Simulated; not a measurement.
Crystal: Bi2Pd (Urvantsevite).

```
CELL_PARAMETERS angstrom
-1.68100 1.68100 6.49150
1.68100 -1.68100 6.49150
1.68100 1.68100 -6.49150
ATOMIC_POSITIONS crystal
Bi 0.63700 0.63700 0.00000
Bi 0.36300 0.36300 0.00000
Pd 0.00000 0.00000 0.00000
```

Base run:

```yaml
Program: an electronic-structure code
Functional: PBE
Potentials_or_basis: built-in PAW
Cutoff: "420 eV (not typed: the program's choice for these potentials)"
k_mesh: 11 × 11 × 11
Occupations: fermi-dirac, width 0.05 eV
Spin: spin-orbit coupling, no magnetisation
```

Its results: band gap on the k mesh none (metal or under the smearing width); pressure 3.8 GPa; largest force 0.014 eV/Å.

The run is repeated on the same cell with these changes: k mesh from 11 × 11 × 11 to 19 × 19 × 19; spin from spin-orbit coupling, no magnetisation to no spin polarisation; potential files from those of the base run to others of the same set. What comes out?

Band gap on the k mesh none (metal or under the smearing width); pressure 3.1 GPa; largest force 0.111 eV/Å.

Several settings changed at once, so the effect can't be laid on one alone.

Caveats: spin-orbit coupling is left out, which moves the levels of the heavy elements (some runs).

Wall-clock times with 3 atoms in the input: PBE single point, 46 s; PBE band structure with spin-orbit coupling, 2.8 min. They ran on 2 threads of Arm Neoverse V1. The times give a sense of scale, and aren't a controlled comparison. The hosts were shared, so the times are rough. The program was a development build.
